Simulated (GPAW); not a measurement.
Wanted: an ASE script for a GPAW 26.7.0 run.

| Quantity | Value |
| --- | --- |
| Task | relaxation of cell and atoms |
| Functional | PBEsol |
| Dispersion | D3(BJ) |
| Potentials or basis | PAW data sets generated in the run's folder for this functional |
| Cutoff | 600 eV |
| Basis | pw |
| k mesh | 5 × 5 × 4 |
| Occupations | fermi-dirac, width 0.05 eV |
| Spin | no spin polarisation |
| Maxiter | 150 |
| Optimizer | BFGS |
| Fmax | 0.02 eV/Å |
| Max steps | 60 |
| Convergence | density=1e-05 forces=0.0001 |

The system is TiSe.

```
Se Ti
1.0
     4.17836    0.00000    0.00000
     0.00000    4.17836    0.00000
     0.00000    0.00000    5.98442
Se Ti
2 2
Direct
  0.00000 0.50000 0.76056
  0.50000 0.00000 0.23944
  0.00000 0.00000 0.00000
  0.50000 0.50000 0.00000
```

The cell comes from a database or a generator and needn't be the stable form of this composition.

These files were run (other wordings do the same):

run.py

```python
from ase import Atoms
from ase.calculators.mixing import SumCalculator
from ase.filters import FrechetCellFilter
from ase.io import write
from ase.optimize import BFGS
from dftd3.ase import DFTD3
from gpaw import GPAW, PW, setup_paths

setup_paths.insert(0, '.')

atoms = Atoms(['Se', 'Se', 'Ti', 'Ti'],
              cell=[[4.178357, 0.0, 0.0],
                    [0.0, 4.178357, 0.0],
                    [0.0, 0.0, 5.984423]],
              scaled_positions=[[0.0, 0.5, 0.760556],
                                [0.5, 0.0, 0.239444],
                                [0.0, 0.0, 0.0],
                                [0.5, 0.5, 0.0]],
              pbc=True)

calc = GPAW(mode=PW(600),
            xc='PBEsol',
            kpts={'size': (5, 5, 4), 'gamma': True},
            occupations={'name': 'fermi-dirac', 'width': 0.05},
            nbands=34,
            convergence={'density': 1e-05, 'forces': 0.0001},
            maxiter=150,
            txt='gpaw.txt')
atoms.calc = SumCalculator([calc, DFTD3(method='pbesol', damping='d3bj')])
opt = BFGS(FrechetCellFilter(atoms), trajectory='relax.traj', logfile='-')
done = opt.run(fmax=0.02, steps=60)
calc.write('gs.gpw')
write('result.traj', atoms)
print('Converged:', done)
print('Cell:', atoms.cell.cellpar().round(4))
print('Volume:', round(atoms.get_volume(), 4))
print(atoms.get_scaled_positions().round(5))
```

Potentials or basis: PAW data sets generated in the run's folder for this functional, pw.

Run with:

```console
$ gpaw-setup -f PBEsol Se Ti
$ OMP_NUM_THREADS=1 python run.py
```

Results of the run:

| Item | Value |
| --- | --- |
| Relaxed volume | 19.52 Å³/atom |
| Relaxed cell | a = 4.085 Å, b = 4.085 Å, c = 4.680 Å, α = 90.00°, β = 90.00°, γ = 90.00° |
| Space group after relaxing (to 0.05 Å) | P4/nmm (No. 129) |
| Energy gained by relaxing | 101.3 meV/atom |
| Ionic steps | 13 |
| Pressure after relaxing | 0.0 GPa |
| Largest force after relaxing | 0.006 eV/Å |
| Band gap on the k mesh | none (metal or under the smearing width) |
| Dispersion energy per atom | -0.456 eV |

Caveat: the real-space grid changes only in steps as the cell moves; the volume moved by over 15 % at a fixed basis, so the end points are rough.

Run time: 3.1 min on 1 thread of AMD EPYC 9R45 96-Core Processor (Zen 5), on a shared host, peak memory 0.34 GiB.
